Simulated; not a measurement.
WO3 — field gradients at the nuclei

The cell is a Materials Project structure (computed, not necessarily an observed phase), atoms as given.

```
CELL_PARAMETERS angstrom
3.94353 0.00000 0.00000
0.00000 7.78109 0.00000
-0.01334 0.00000 7.53935
ATOMIC_POSITIONS crystal
W 0.94603 0.28424 0.25478
W 0.05397 0.71576 0.74522
W 0.05397 0.78424 0.24522
W 0.94603 0.21576 0.75478
O 0.99892 0.98661 0.75073
O 0.00108 0.01339 0.24927
O 0.00123 0.74960 0.49843
O 0.50627 0.73014 0.74928
O 0.99892 0.51339 0.25073
O 0.00108 0.48661 0.74927
O 0.00123 0.75040 0.99843
O 0.49373 0.23014 0.75072
O 0.99877 0.24960 0.00157
O 0.50627 0.76986 0.24928
O 0.99877 0.25040 0.50157
O 0.49373 0.26986 0.25072
```

Atom numbers follow the list; atoms alike are taken as one site, whose name carries the number of the first.

Level of theory: DFT, r2SCAN, plane waves and PAW, scalar-relativistic, 500 eV cutoff, Γ-centred 6×3×3 k-points, Fermi–Dirac smearing 0.02 eV.

Conventions: |V_zz| ≥ |V_yy| ≥ |V_xx|, η = (V_xx − V_yy)/V_zz, C_Q = eQV_zz/h. Directions are in the Cartesian axes of the cell vectors above, for the atom listed; none is given where the gradient is under 0.02 or η is above 0.95.

| site | first atom | first shell | V_zz (10²¹ V/m²) | η | direction of V_zz (x, y, z) |
| --- | --- | --- | --- | --- | --- |
| W | 1 | 6 O at 1.79–2.16 Å | 14.21 | 0.79 | 0.84 -0.53 -0.08 |
| O5 | 5 | 2 W at 1.80–2.12 Å, angle 179° | 3.68 | 0.42 | 0.05 1.00 -0.01 |
| O7 | 7 | 2 W at 1.89–1.94 Å, angle 168° | 6.32 | 0.05 | -0.02 0.03 1.00 |
| O8 | 8 | 2 W at 1.79–2.16 Å, angle 173° | 2.98 | 0.32 | 1.00 -0.03 -0.03 |

At O5, O7 and O8 V_zz points along the line of its two bonds (within 10°) in each case.

At this cell the r2SCAN pressure is -8 GPa, so with r2SCAN the cell would shrink if it were relaxed. The entry's cell may itself be off. The largest force is 0.8 eV/Å, so the atoms aren't at the calculated equilibrium and relaxing them would move these values. Without spin–orbit coupling the gradients at and beside W can be off by some per cent, at some sites by more.

Hardware: 1 thread of Arm Neoverse V2 (aarch64; 8 cores open to the job, memory cap 3.0 GiB, no GPU), a shared host with a load of 0.6 a core. Wall time 56 s, CPU time 56 s, peak memory 1.1 GiB.
